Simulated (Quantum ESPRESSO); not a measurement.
Here is a Quantum ESPRESSO 7.5 calculation.

Contents of pw.in:

```
&CONTROL
  calculation = 'scf'
  prefix = 'pwscf'
  outdir = './tmp'
  pseudo_dir = './pseudo'
  tprnfor = .true.
  tstress = .true.
  disk_io = 'low'
/
&SYSTEM
  ibrav = 0
  nat = 2
  ntyp = 2
  ecutwfc = 102
  nbnd = 67
  input_dft = 'XC-000I-000I-545L-000I-000I-000I'
  occupations = 'smearing'
  smearing = 'fd'
  degauss = 0.00183747
  noncolin = .true.
  lspinorb = .true.
  nosym = .true.
  noinv = .true.
/
&ELECTRONS
  conv_thr = 4d-10
  electron_maxstep = 120
  mixing_beta = 0.5
/
ATOMIC_SPECIES
Sn   118.7100 Sn.upf
S     32.0600 S.upf
CELL_PARAMETERS angstrom
   0.0000000000    2.9000000000    2.9000000000
   2.9000000000    0.0000000000    2.9000000000
   2.9000000000    2.9000000000    0.0000000000
ATOMIC_POSITIONS angstrom
Sn     2.9000000000    2.9000000000    2.9000000000
S      0.0000000000    0.0000000000    0.0000000000
K_POINTS automatic
3 3 3 0 0 0
```

The input epsilon.in:

```
&INPUTPP
  prefix = 'pwscf'
  outdir = './tmp'
  calculation = 'eps'
/
&ENERGY_GRID
  smeartype = 'gauss'
  intersmear = 0.1
  intrasmear = 0
  wmin = 0
  wmax = 25
  nw = 251
/
```

Potentials or basis: PseudoDojo 0.4 FR PBEsol stringent.

Command:

```console
$ OMP_NUM_THREADS=1 pw.x -in pw.in > pw.out
$ OMP_NUM_THREADS=1 epsilon.x -in epsilon.in > epsilon.out
```

(1) Estimate the pressure.

Results:

(1) -8.6 GPa.

Caveat: the k mesh is coarse (spacing up to 0.63 Å⁻¹), so the values aren't converged; the potentials were made for another functional, which shifts forces and pressure; the potentials were made for a functional far from this one.

Time and hardware: the Quantum ESPRESSO run behind this (2 atoms in its input) took 6.6 min of wall time on one thread of Arm Neoverse V2. The host was shared with other jobs, which can slow a run.
